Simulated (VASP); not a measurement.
Write the native input for VASP 6.6.1 that does the following.

```
Task                   : single point
Functional             : PBE
Potentials or basis    : VASP PAW PBE potentials, release 64 (Cs_sv, H)
Cutoff                 : 520 eV
k mesh                 : 7 × 7 × 7
Occupations            : fermi-dirac, width 0.05 eV
Spin                   : no spin polarisation
Further INCAR settings : ALGO = Normal; EDIFF = 1e-07; NBANDS = 12
```

The structure of CsH lies in POSCAR:

```
CsH
1.0
    3.8184085400      0.0000000000      0.0000000000
    0.0000000000      3.8184085400      0.0000000000
    0.0000000000      0.0000000000      3.8184085400
Cs H
1 1
Direct
    0.0000000000      0.0000000000      0.0000000000
    0.5000000000      0.5000000000      0.5000000000
```

The cell comes from a database or a generator and needn't be the stable form of this composition.

One way to write it, as run:

INCAR

```
PREC = Accurate
ENCUT = 520
EDIFF = 1E-7
ISMEAR = -1
SIGMA = 0.05
LREAL = F
LASPH = T
NELM = 60
ALGO = Normal
ISIF = 2
LWAVE = F
LCHARG = T
GGA = PE
LELF = T
LVHAR = T
NBANDS = 12
```

KPOINTS

```
Automatic mesh
0
Gamma
  7 7 7
```

Potentials or basis: VASP PAW PBE potentials, release 64 (Cs_sv, H).

The run is started by

```sh
$ cat potpaw_PBE.64/Cs_sv/POTCAR potpaw_PBE.64/H/POTCAR > POTCAR
$ mpirun -np 1 vasp_std > vasp.out
```

Results of the run:

```json
{
 "Pressure": "0.4 GPa",
 "Band gap on the k mesh": "3.05 eV, indirect (least direct gap 3.17 eV)"
}
```

Caveat: spin-orbit coupling is left out, which moves the levels of the heavy elements; an odd mesh through Γ misses points on the zone boundary, where band edges often lie.

Wall time 5.5 s on 1 thread of Intel(R) Xeon(R) 6975P-C (Granite Rapids), on a shared host, peak memory 0.15 GiB.
